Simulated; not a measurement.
# ZrGeTe: properties at the relaxed cell

The task here is to estimate one member of a computed series from the others.

Method: DFT PBE, scalar-relativistic, plane waves, PAW.

1 further run of the same task is left out (set aside as unsound or not needed).

## The structure to begin with

The structure is tetragonal, space group P4/nmm (No. 129). The conventional cell has a = 3.804 Å, b = 3.804 Å, c = 9.475 Å, α = 90.00°, β = 90.00°, γ = 90.00°. Around Zr (site symmetry 4mm) lie 4 Ge at 2.88 Å and 4 Te at 2.96 Å. Around Ge (site symmetry -4m2) lie 4 Ge at 2.69 Å and 4 Zr at 2.88 Å. Te (site symmetry 4mm) has 4 Zr at 2.96 Å as nearest neighbours.

As a file:

```cif
data_structure
_symmetry_space_group_name_H-M 'P4/nmm:1'
_symmetry_Int_Tables_number 129
_cell_length_a 3.8039
_cell_length_b 3.8039
_cell_length_c 9.4751
_cell_angle_alpha 90.000
_cell_angle_beta 90.000
_cell_angle_gamma 90.000
_cell_volume 137.10
loop_
_atom_site_label
_atom_site_type_symbol
_atom_site_symmetry_multiplicity
_atom_site_Wyckoff_symbol
_atom_site_fract_x
_atom_site_fract_y
_atom_site_fract_z
_atom_site_occupancy
Zr1 Zr 2 c 0.00000 0.50000 0.22855 1
Ge1 Ge 2 a 0.00000 0.00000 0.00000 1
Te1 Te 2 c 0.00000 0.50000 0.63981 1
```

It is the result of an earlier relaxation at this level (volume 22.85 Å³/atom; gap on the mesh: none (metal)).

The first run:

Contents of input.yaml:

```yaml
crystal:
  lattice:
    - [3.80392648, 0.0, 0.0]
    - [0.0, 3.80392648, 0.0]
    - [0.0, 0.0, 9.4750736472]
  atoms:
    - { symbol: Zr, position: [0.0, 0.5, 0.2285548683] }
    - { symbol: Zr, position: [0.5, 0.0, 0.7714451317] }
    - { symbol: Ge, position: [0.0, 0.0, 0.0] }
    - { symbol: Ge, position: [0.5, 0.5, 0.0] }
    - { symbol: Te, position: [0.0, 0.5, 0.6398052877] }
    - { symbol: Te, position: [0.5, 0.0, 0.3601947123] }
basis:
  ecutwfc: 420
kpoints:
  mp_grid: { grid: [10, 10, 4] }
hamiltonian:
  xc: pbesol
scf:
  occupations: { method: gaussian, width: 0.1 }
output:
  forces: true
  stress: true
  eigenvalues: true
relax:
  adjacent_minimum: "off"
  f_tol: 0.005
  max_steps: 50
  cell: { stress_tol: 0.05 }
```

On the command line:

```sh
dft run input.yaml --threads 2 --pin off --max-ram 5120MiB --backend cpu --events-out ev --progress --plain --runs-dir out
```

Among the steps run: Relaxing with PBEsol; The cell under PBE+D3(BJ); The cell under LDA.

One table of the session follows, with a row left open; its other results are not shown here.

It belongs to the step «Relaxed cells side by side». 

| functional | a (Å) | b (Å) | c (Å) | volume (Å³/atom) |
| --- | --- | --- | --- | --- |
| PBE | 3.804 | 3.804 | 9.475 | 22.85 |
| PBEsol | 3.838 | 3.838 | 8.580 | 21.07 |
| PBE+D3(BJ) | 3.845 | 3.845 | 8.571 | 21.12 |
| LDA | ? | ? | ? | ? |

Estimate the missing values for LDA.

**Answer.** a (Å): 3.812; b (Å): 3.812; c (Å): 8.516; volume (Å³/atom): 20.62. In the column «a (Å)» it lies between PBE (3.804) and PBEsol (3.838).
